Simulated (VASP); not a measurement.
# ZnO (zincite) (P6_3mc) in VASP: a series of runs, part 3 of 3

VASP 6.6.1. The steps go on from the part before.

### 6 Single point, PBE, spin-orbit coupling, no magnetisation

File INCAR:

```
ALGO = Normal
EDIFF = 1E-7
ENCUT = 500
GGA = PE
GGA_COMPAT = False
ISIF = 2
ISMEAR = 0
LASPH = True
LCHARG = False
LORBIT = 11
LREAL = False
LSORBIT = True
LWAVE = False
MAGMOM = 0 0 0 0 0 0 0 0 0 0 0 0
NBANDS = 52
NELM = 100
PREC = Accurate
SIGMA = 0.02
```

File KPOINTS:

```
k-points
0
Gamma
  8 8 5
```

File POSCAR:

```
ZnO
1.0
    3.2493080000      0.0000000000      0.0000000000
   -1.6246540000      2.8139832727      0.0000000000
    0.0000000000      0.0000000000      5.2057090000
Zn O
2 2
Direct
    0.6666666667      0.3333333333      0.0000000000
    0.3333333333      0.6666666667      0.5000000000
    0.3333333333      0.6666666667      0.8790100000
    0.6666666667      0.3333333333      0.3790100000
```

Potentials or basis: VASP PAW PBE potentials, release 64 (Zn, O).

Run with:

```sh
$ cat potpaw_PBE.64/Zn/POTCAR potpaw_PBE.64/O/POTCAR > POTCAR
$ mpirun -np 1 vasp_ncl > vasp.out
```

OUTCAR:

```text
EDIFF = 1E-7
   ENCUT = 500
   GGA = PE
   ISIF = 2
   ISMEAR = 0
   LASPH = True
   LORBIT = 11
   LREAL = False
   LSORBIT = True
   NELM = 100
   PREC = Accurate

 Found     50 irreducible k-points:

 Following reciprocal coordinates:
            Coordinates               Weight
  0.000000  0.000000  0.000000      1.000000
  0.125000  0.000000  0.000000      6.000000
  0.250000  0.000000  0.000000      6.000000
  0.375000  0.000000  0.000000      6.000000
  0.500000  0.000000  0.000000      3.000000
  0.125000  0.125000  0.000000      6.000000
   k-points           NKPTS =     50   k-points in BZ     NKDIM =     50   number of bands    NBANDS=     52
   number of dos      NEDOS =    301   number of ions     NIONS =      4
   total plane-waves  NPLWV =  23040
   dimension x,y,z NGX =    24 NGY =   24 NGZ =   40
   dimension x,y,z NGXF=    48 NGYF=   48 NGZF=   80
   ions per type =               2   2
   NGX,Y,Z   is equivalent  to a cutoff of  12.28, 12.28, 12.77 a.u.
   NGXF,Y,Z  is equivalent  to a cutoff of  24.56, 24.56, 25.55 a.u.
 SYSTEM =  unknown system
   PREC   = accura    normal or accurate (medium, high low for compatibility)
   ISTART =      0    job   : 0-new  1-cont  2-samecut
   ICHARG =      2    charge: 1-file 2-atom 10-const
   ISPIN  =      1    spin polarized calculation?
   LNONCOLLINEAR =      T non collinear calculations
   LSORBIT =      T    spin-orbit coupling
   LASPH  =      T    aspherical Exc in radial PAW
   ENCUT  =  500.0 eV  36.75 Ry    6.06 a.u.   5.92  5.92  9.49*2*pi/ulx,y,z
   NELM   =    100;   NELMIN=  2; NELMDL= -5     # of ELM steps
   EDIFF  = 0.1E-06   stopping-criterion for ELM
   LREAL  =      F    real-space projection
   EDIFFG = 0.1E-05   stopping-criterion for IOM
   NSW    =      0    number of steps for IOM
   IBRION =     -1    ionic relax: 0-MD 1-quasi-New 2-CG
   NFREE  =      0    steps in history (QN), initial steepest desc. (CG)
   ISIF   =      2    stress and relaxation
   ISYM   =      2    0-nonsym 1-usesym 2-fastsym
   POTIM  = 0.5000    time-step for ionic-motion
   TEBEG  =    0.0;   TEEND  =   0.0 temperature during run
   PSTRESS=    0.0 pullay stress
   NELECT =      36.0000    total number of electrons
   NUPDOWN=      -1.0000    fix difference up-down
   EMIN   =  10.00;   EMAX   =-10.00  energy-range for DOS
   EFERMI =   0.00;   METHOD = LEGACY
   ISMEAR =     0;   SIGMA  =   0.02  broadening in eV -4-tet -1-fermi 0-gaus
   EFERMI_NEDOS =   21; number of points for ismear=-14 and -15
   IALGO  =     38    algorithm
   IMIX   =      4    mixing-type and parameters
     AMIX     =   0.40;   BMIX     =  1.00
     AMIX_MAG =   1.60;   BMIX_MAG =  1.00
  volume/ion in A,a.u.               =      11.90        80.30
  Fermi-wavevector in a.u.,A,eV,Ry     =   1.491574  2.818667 30.270160  2.224794
  Thomas-Fermi vector in A             =   2.604212
   LORBIT       =     11    0 simple, 1 ext, 2 COOP (PROOUT), +10 PAW based schemes
   GGA     = PE    functional components
   LHFCALC =     F    Hartree Fock is set to
   AEXX    =    0.0000 exact exchange contribution
   IVDW    =     0    specifies the selected vdW correction
   LEPSILON=     F    determine dielectric tensor
   LRPA    =     F    only Hartree local field effects (RPA)
 Gauss-broadening in eV      SIGMA  =   0.02
  energy-cutoff  :      500.00
  volume of cell :       47.60
 maximum number of plane-waves:      2436
   NGX = 11   NGY = 11   NGZ = 19

 number of electron      36.0000017 magnetization       0.0000000      0.0000000      0.0000000
[... 17 lines left out ...]

 val. band max:        1.2201490986   @ k =   0.0000   0.0000   0.0000
 cond. band min:       1.9907736176   @ k =   0.0000   0.0000   0.0000
 fundamental gap:      0.7706245190
 Fermi energy:         1.3358706525

 k-point     1 :       0.0000    0.0000    0.0000
  band No.  band energies     occupation
      1     -16.8874      1.00000
      2     -16.8874      1.00000
      3     -16.1559      1.00000
      4     -16.1559      1.00000
      5      -4.5608      1.00000
      6      -4.5608      1.00000
[... 295 lines left out ...]
     47      14.2562      0.00000
     48      14.2799      0.00000

 [... further k-points ...]

 [bands above 48 left out]

------------------------ aborting loop because EDIFF is reached ----------------------------------------

  FORCE on cell =-STRESS in cart. coord.  units (eV):
  Direction    XX          YY          ZZ          XY          YZ          ZX
  --------------------------------------------------------------------------------------
  -------------------------------------------------------------------------------------
  Total        1.5795998      1.5795998      2.1039944      0.0000000     -0.0000000      0.0000000
  in kB       53.1698428     53.1698428     70.8211338      0.0000000     -0.0000000      0.0000000
  external PRESSURE =      59.0536065 kB  Pullay stress =       0.0000000 kB

 VOLUME and BASIS-vectors are now :
 -----------------------------------------------------------------------------
  energy-cutoff  :      500.00
  volume of cell :       47.60
      direct lattice vectors                 reciprocal lattice vectors
     3.249308000  0.000000000  0.000000000     0.307757836  0.177684070  0.000000000
    -1.624654000  2.813983273  0.000000000     0.000000000  0.355368139  0.000000000
     0.000000000  0.000000000  5.205709000     0.000000000  0.000000000  0.192096792

 POSITION                                       TOTAL-FORCE (eV/Angst)
 -----------------------------------------------------------------------------------
      1.62465      0.93799      0.00000         0.000000     -0.000000     -0.074022
     -0.00000      1.87599      2.60285         0.000000     -0.000000     -0.074022
     -0.00000      1.87599      4.57587        -0.000000      0.000000      0.074022
      1.62465      0.93799      1.97302         0.000000     -0.000000      0.074022
 -----------------------------------------------------------------------------------
    total drift:                                0.000000     -0.000000     -0.000258

  FREE ENERGIE OF THE ION-ELECTRON SYSTEM (eV)
  ---------------------------------------------------
  free  energy   TOTEN  =       -17.8296622344 eV

  energy  without entropy=      -17.8296622344  energy(sigma->0) =      -17.82966223

 Spin-Orbit-Coupling matrix elements

 Ion:    1  E_soc:     -0.0076892
 l=   1
     0.0000000    -0.0003528    -0.0003546
    -0.0003528     0.0000000    -0.0003528
    -0.0003546    -0.0003528     0.0000000
 l=   2
     0.0000000    -0.0001831     0.0000000    -0.0001831    -0.0007515
    -0.0001831     0.0000000    -0.0005613    -0.0001782    -0.0001831
     0.0000000    -0.0005613     0.0000000    -0.0005613     0.0000000
    -0.0001831    -0.0001782    -0.0005613     0.0000000    -0.0001831
    -0.0007515    -0.0001831     0.0000000    -0.0001831     0.0000000
 l=   3
     0.0000000     0.0000000     0.0000000     0.0000000     0.0000000     0.0000000     0.0000000
     0.0000000     0.0000000     0.0000000     0.0000000     0.0000000     0.0000000     0.0000000
     0.0000000     0.0000000     0.0000000     0.0000000     0.0000000     0.0000000     0.0000000
     0.0000000     0.0000000     0.0000000     0.0000000     0.0000000     0.0000000     0.0000000
[... 49 lines left out ...]
 l=   2
     0.0000000     0.0000000     0.0000000     0.0000000     0.0000000
     0.0000000     0.0000000     0.0000000     0.0000000     0.0000000
     0.0000000     0.0000000     0.0000000     0.0000000     0.0000000
     0.0000000     0.0000000     0.0000000     0.0000000     0.0000000
     0.0000000     0.0000000     0.0000000     0.0000000     0.0000000
 l=   3
     0.0000000     0.0000000     0.0000000     0.0000000     0.0000000     0.0000000     0.0000000
     0.0000000     0.0000000     0.0000000     0.0000000     0.0000000     0.0000000     0.0000000
     0.0000000     0.0000000     0.0000000     0.0000000     0.0000000     0.0000000     0.0000000
     0.0000000     0.0000000     0.0000000     0.0000000     0.0000000     0.0000000     0.0000000
     0.0000000     0.0000000     0.0000000     0.0000000     0.0000000     0.0000000     0.0000000
     0.0000000     0.0000000     0.0000000     0.0000000     0.0000000     0.0000000     0.0000000
     0.0000000     0.0000000     0.0000000     0.0000000     0.0000000     0.0000000     0.0000000

 total charge

# of ion       s       p       d       tot
------------------------------------------
    1        0.457   0.488   9.904  10.850
    2        0.457   0.488   9.904  10.850
    3        1.551   3.459   0.000   5.011
    4        1.551   3.459   0.000   5.011
--------------------------------------------------
tot          4.018   7.895  19.808  31.721

 magnetization (x)

# of ion       s       p       d       tot
------------------------------------------
    1        0.000  -0.000   0.000  -0.000
    2        0.000   0.000   0.000   0.000
    3        0.000   0.000   0.000   0.000
    4       -0.000  -0.000   0.000  -0.000
--------------------------------------------------
tot          0.000  -0.000   0.000  -0.000

 magnetization (y)

# of ion       s       p       d       tot
------------------------------------------
    1        0.000  -0.000   0.000  -0.000
    2        0.000   0.000   0.000   0.000
    3        0.000   0.000   0.000   0.000
    4        0.000   0.000   0.000   0.000
--------------------------------------------------
tot          0.000  -0.000   0.000  -0.000

 magnetization (z)

# of ion       s       p       d       tot
------------------------------------------
    1        0.000   0.000   0.000   0.000
    2        0.000   0.000   0.000   0.000
    3        0.000  -0.000   0.000  -0.000
    4        0.000  -0.000   0.000  -0.000
--------------------------------------------------
tot          0.000  -0.000   0.000  -0.000
```

OSZICAR:

```text
N       E                     dE             d eps       ncg     rms          rms(c)
DAV:   1     0.380122272979E+03    0.38012E+03   -0.16155E+04  5232   0.197E+03
DAV:   2     0.413967673292E+02   -0.33873E+03   -0.31123E+03  5240   0.485E+02
DAV:   3    -0.181990057016E+02   -0.59596E+02   -0.57790E+02  5764   0.184E+02
DAV:   4    -0.210517252326E+02   -0.28527E+01   -0.28348E+01  5780   0.429E+01
DAV:   5    -0.210709816786E+02   -0.19256E-01   -0.19251E-01  5616   0.376E+00    0.147E+01
DAV:   6    -0.176051936588E+02    0.34658E+01   -0.56015E+00  7636   0.618E+01    0.890E+00
DAV:   7    -0.178741399094E+02   -0.26895E+00   -0.34506E+00  5344   0.177E+01    0.542E+00
DAV:   8    -0.178939668505E+02   -0.19827E-01   -0.53816E-01  7104   0.933E+00    0.184E+00
DAV:   9    -0.178258756620E+02    0.68091E-01   -0.12735E-01  7152   0.808E+00    0.345E-01
DAV:  10    -0.178293481734E+02   -0.34725E-02   -0.46839E-02  5260   0.164E+00    0.965E-02
DAV:  11    -0.178295906222E+02   -0.24245E-03   -0.31823E-04  5972   0.263E-01    0.801E-02
DAV:  12    -0.178296477645E+02   -0.57142E-04   -0.15637E-04  5580   0.134E-01    0.159E-02
DAV:  13    -0.178296627128E+02   -0.14948E-04   -0.26174E-05  5636   0.537E-02    0.133E-02
DAV:  14    -0.178296634632E+02   -0.75040E-06   -0.41898E-06  5408   0.219E-02    0.960E-03
DAV:  15    -0.178296624083E+02    0.10549E-05   -0.15636E-06  6400   0.148E-02    0.159E-03
DAV:  16    -0.178296622769E+02    0.13137E-06   -0.69381E-07  5464   0.652E-03    0.112E-03
DAV:  17    -0.178296622344E+02    0.42513E-07   -0.13997E-08  2696   0.109E-03
   1 F= -.17829662E+02 E0= -.17829662E+02  d E =-.101787E-18  mag=     0.0000     0.0000     0.0000
```

stdout:

```text
POSCAR found type information on POSCAR ZnO
 POSCAR found :  2 types and       4 ions
 scaLAPACK will be used
 LDA part: xc-table for (Slater+PW92), standard interpolation
 POSCAR, INCAR and KPOINTS ok, starting setup
 FFT: planning ... GRIDC
 FFT: planning ... GRID_SOFT
 FFT: planning ... GRID
 WAVECAR not read
 entering main loop
```

It took 4.1 min on 1 thread of Intel Xeon 6975P-C (Granite Rapids), shared host; peak memory 0.34 GiB.

These settings aren't checked as converged: the numbers below hold their error.

What came out:

* Free energy: -17.8297 eV
* Pressure: 5.9 GPa
* Largest force: 0.074 eV/Å
* Valence electrons inside the program's atomic spheres: Zn 10.85; O 5.01

### 7 For comparison

An earlier run on the cell as given: functional PBE; potentials or basis VASP PAW PBE potentials, release 64 (Zn, O); cutoff 520 eV; k mesh 9 × 9 × 5; occupations fermi-dirac, width 0.05 eV; no spin polarisation.

* Pressure: 6.0 GPa
* Largest force: 0.074 eV/Å
* Band gap on the k mesh: 0.79 eV, direct

### 8 Overview

```csv
task,level,cell,cutoff (eV),smearing,gap on the mesh (eV),pressure (GPa),relaxed volume (Å³/atom),largest force (eV/Å)
relaxation of cell and atoms,revTPSS,relaxed,600,gaussian 0.05 eV,0.67,0.0,12.05,-
relaxation of cell and atoms,r2SCAN+D3(BJ),relaxed,600,gaussian 0.05 eV,1.24,0.0,11.75,-
relaxation of the atoms,r2SCAN,"atoms relaxed from: atoms moved at random, drawn with an rms of 0.02 Å",520,gaussian 0.05 eV,1.23,-0.1,-,0.01
single point,r2SCAN,as given,520,fermi-dirac 0.05 eV,1.23,-0.2,-,0.09
single point,PBE,as given,520,fermi-dirac 0.05 eV,0.79,6.0,-,0.07
```

Alike in all rows: potentials or basis VASP PAW PBE potentials, release 64 (Zn, O); no spin polarisation; k mesh 9 × 9 × 5.

Caveats: the PAW data sets were made with another functional, which shifts forces and pressure a little (some runs).

Absolute energies hang on the potentials; compare differences alone.

### 9 Against experiment

Step 5. A measured gap of ZnO is 3.37 eV (quoted in “Electronic structure of alkaline earth and post-transition metal oxides”, 2009, arxiv:0908.1581); the calculated 1.23 eV misses it by -2.14 eV. So large a miss can be the level of theory's own, or it may mean another phase, state or a wrong row. The value is that of r2SCAN, without temperature or zero-point motion.
